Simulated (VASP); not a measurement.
# AlP (P6_3mc) in VASP: single point with PBE

Aim: the single point of AlP with PBE.

Everything below comes from runs of VASP 6.6.1. Logs are shortened: lines on timing, memory, paths and dates and some standing lists are left out, and cuts for length are marked.

## Step 1: The structure

It takes space group P6_3mc (No. 186, hexagonal). Conventional cell: a = 3.888 Å, b = 3.888 Å, c = 6.381 Å, α = 90.00°, β = 90.00°, γ = 120.00°. Around Al (site symmetry 3m) lie 4 P at 2.38 to 2.39 Å. P (site symmetry 3m) has 4 Al at 2.38 to 2.39 Å as nearest neighbours.

Measurements of this composition are mostly on another form, of space group No. 216.

## Step 2: Single point, PBE

The input, INCAR:

```
PREC = Accurate
ENCUT = 520
EDIFF = 1E-6
ISMEAR = 0
SIGMA = 0.02
LREAL = F
LASPH = T
NELM = 100
ALGO = Fast
ISIF = 2
LWAVE = F
LCHARG = F
GGA = PE
NBANDS = 16
```

The input, KPOINTS:

```
regular mesh
0
Gamma
  9 9 4
```

The input, POSCAR:

```
AlP
1.0
    3.8876750221      0.0000000000      0.0000000000
   -1.9438375111      3.3668253308      0.0000000000
    0.0000000000      0.0000000000      6.3807248745
Al P
2 2
Direct
    0.3333333333      0.6666666667      0.0000436911
    0.6666666667      0.3333333333      0.5000436911
    0.3333333333      0.6666666667      0.3749563089
    0.6666666667      0.3333333333      0.8749563089
```

Potentials or basis: VASP PAW PBE potentials, release 64 (Al, P).

Launch:

```
> cat potpaw_PBE.64/Al/POTCAR potpaw_PBE.64/P/POTCAR > POTCAR
> mpirun -np 1 vasp_std > vasp.out
```

OUTCAR:

```text
PREC = Accurate
   ENCUT = 520
   EDIFF = 1E-6
   ISMEAR = 0
   LREAL = F
   LASPH = T
   NELM = 100
   ISIF = 2
   GGA = PE

 ion  position               nearest neighbor table
   1  0.333  0.667  0.000-   4 2.38   4 2.38   4 2.38   3 2.39
   2  0.667  0.333  0.500-   3 2.38   3 2.38   3 2.38   4 2.39
   3  0.333  0.667  0.375-   2 2.38   2 2.38   2 2.38   1 2.39
   4  0.667  0.333  0.875-   1 2.38   1 2.38   1 2.38   2 2.39

  LATTYP: Found a hexagonal cell.
 ALAT       =     3.8876750221
 C/A-ratio  =     1.6412701263

  Lattice vectors:

 A1 = (   3.8876750221,   0.0000000000,   0.0000000000)
 A2 = (  -1.9438375111,   3.3668253308,   0.0000000000)
 A3 = (   0.0000000000,   0.0000000000,   6.3807248745)

Analysis of symmetry for initial positions (statically):
=====================================================================
 Subroutine PRICEL returns:
 Original cell was already a primitive cell.

 Routine SETGRP: Setting up the symmetry group for a
 hexagonal supercell.

 Subroutine GETGRP returns: Found 12 space group operations
 (whereof  6 operations were pure point group operations)
 out of a pool of 24 trial point group operations.

The static configuration has the point symmetry C_3v.
 The point group associated with its full space group is C_6v.

Analysis of symmetry for dynamics (positions and initial velocities):
=====================================================================
 Subroutine PRICEL returns:
 Original cell was already a primitive cell.

 Routine SETGRP: Setting up the symmetry group for a
 hexagonal supercell.

 Subroutine GETGRP returns: Found 12 space group operations
 (whereof  6 operations were pure point group operations)
 out of a pool of 24 trial point group operations.

The dynamic configuration has the point symmetry C_3v.
 The point group associated with its full space group is C_6v.

 Subroutine INISYM returns: Found 12 space group operations
 (whereof  6 operations are pure point group operations),
 and found     1 'primitive' translations

----------------------------------------------------------------------------------------

                                     Primitive cell

  volume of cell :      83.5181

[... 86 lines left out ...]
   ISPIN  =      1    spin polarized calculation?
   LNONCOLLINEAR =      F non collinear calculations
   LSORBIT =      F    spin-orbit coupling
   LASPH  =      T    aspherical Exc in radial PAW
   ENCUT  =  520.0 eV  38.22 Ry    6.18 a.u.   7.23  7.23 11.86*2*pi/ulx,y,z
   NELM   =    100;   NELMIN=  2; NELMDL= -5     # of ELM steps
   EDIFF  = 0.1E-05   stopping-criterion for ELM
   LREAL  =      F    real-space projection
   EDIFFG = 0.1E-04   stopping-criterion for IOM
   NSW    =      0    number of steps for IOM
   IBRION =     -1    ionic relax: 0-MD 1-quasi-New 2-CG
   NFREE  =      0    steps in history (QN), initial steepest desc. (CG)
   ISIF   =      2    stress and relaxation
   ISYM   =      2    0-nonsym 1-usesym 2-fastsym
   POTIM  = 0.5000    time-step for ionic-motion
   TEBEG  =    0.0;   TEEND  =   0.0 temperature during run
   PSTRESS=    0.0 pullay stress
   NELECT =      16.0000    total number of electrons
   NUPDOWN=      -1.0000    fix difference up-down
   EMIN   =  10.00;   EMAX   =-10.00  energy-range for DOS
   EFERMI =   0.00;   METHOD = LEGACY
   ISMEAR =     0;   SIGMA  =   0.02  broadening in eV -4-tet -1-fermi 0-gaus
   EFERMI_NEDOS =   21; number of points for ismear=-14 and -15
   IALGO  =     68    algorithm
   IMIX   =      4    mixing-type and parameters
     AMIX     =   0.40;   BMIX     =  1.00
     AMIX_MAG =   1.60;   BMIX_MAG =  1.00
  volume/ion in A,a.u.               =      20.88       140.90
  Fermi-wavevector in a.u.,A,eV,Ry     =   0.943745  1.783419 12.118090  0.890655
  Thomas-Fermi vector in A             =   2.071482
   LORBIT       =      0    0 simple, 1 ext, 2 COOP (PROOUT), +10 PAW based schemes
   GGA     = PE    functional components
   LHFCALC =     F    Hartree Fock is set to
   AEXX    =    0.0000 exact exchange contribution
   IVDW    =     0    specifies the selected vdW correction
   LEPSILON=     F    determine dielectric tensor
   LRPA    =     F    only Hartree local field effects (RPA)
 non-spin polarized calculation
 RMM-DIIS sequential band-by-band and
 Gauss-broadening in eV      SIGMA  =   0.02
  energy-cutoff  :      520.00
  volume of cell :       83.52
 maximum number of plane-waves:      2268
 NGX is ok and might be reduce to    30
   NGX = 15   NGY = 15   NGZ = 23

 number of electron      15.9999998 magnetization

 Free energy of the ion-electron system (eV)
  ---------------------------------------------------
  ext. energy  EPLUGINS =         0.00000000
  ---------------------------------------------------
  free energy    TOTEN  =       -20.73967712 eV

  energy without entropy =      -20.73967712  energy(sigma->0) =      -20.73967712

 E-fermi :   4.5462     XC(G=0):  -9.1015

 val. band max:        4.4448312166   @ k =   0.0000   0.0000   0.0000
 cond. band min:       6.4420614702   @ k =   0.4444  -0.0000   0.0000
 fundamental gap:      1.9972302536
 Fermi energy:         4.5462328885

 k-point     1 :       0.0000    0.0000    0.0000
  band No.  band energies     occupation
      1      -7.0237      2.00000
      2      -5.4035      2.00000
      3      -1.0786      2.00000
      4       3.5331      2.00000
      5       3.5331      2.00000
      6       4.3359      2.00000
[... 433 lines left out ...]
      3      -0.4884      2.00000
      4      -0.4884      2.00000
      5       0.6088      2.00000
      6       1.7127      2.00000
[... 8 lines left out ...]
     15      12.3596      0.00000
     16      12.5812      0.00000

 [... further k-points ...]
[... 5 lines left out ...]
  --------------------------------------------------------------------------------------
  -------------------------------------------------------------------------------------
  Total       -0.0478892     -0.0478892     -0.0436094      0.0000000      0.0000000      0.0000000
  in kB       -0.9186862     -0.9186862     -0.8365856      0.0000000      0.0000000      0.0000000
  external PRESSURE =      -0.8913193 kB  Pullay stress =       0.0000000 kB

 VOLUME and BASIS-vectors are now :
 -----------------------------------------------------------------------------
  energy-cutoff  :      520.00
  volume of cell :       83.52
      direct lattice vectors                 reciprocal lattice vectors
     3.887675022  0.000000000  0.000000000     0.257223146  0.148507853  0.000000000
    -1.943837511  3.366825331  0.000000000     0.000000000  0.297015705  0.000000000
     0.000000000  0.000000000  6.380724875     0.000000000  0.000000000  0.156722006

 POSITION                                       TOTAL-FORCE (eV/Angst)
 -----------------------------------------------------------------------------------
     -0.00000      2.24455      0.00028         0.000000     -0.000000      0.000265
      1.94384      1.12228      3.19064        -0.000000      0.000000      0.000265
     -0.00000      2.24455      2.39249        -0.000000     -0.000000     -0.000265
      1.94384      1.12228      5.58286        -0.000000      0.000000     -0.000265
 -----------------------------------------------------------------------------------
    total drift:                               -0.000000     -0.000000      0.000161

  FREE ENERGIE OF THE ION-ELECTRON SYSTEM (eV)
  ---------------------------------------------------
  free  energy   TOTEN  =       -20.7396771244 eV

  energy  without entropy=      -20.7396771244  energy(sigma->0) =      -20.73967712
```

Wall time 23 s (1 thread of Intel Xeon 6975P-C (Granite Rapids), shared host); peak memory 0.2 GiB.

Results:

```yaml
Free_energy: -20.7397 eV
Pressure: -0.1 GPa
Band_gap_on_the_k_mesh: 2.00 eV, indirect (least direct gap 2.35 eV)
```

Caveat: an odd mesh through Γ misses points on the zone boundary, where band edges often lie.
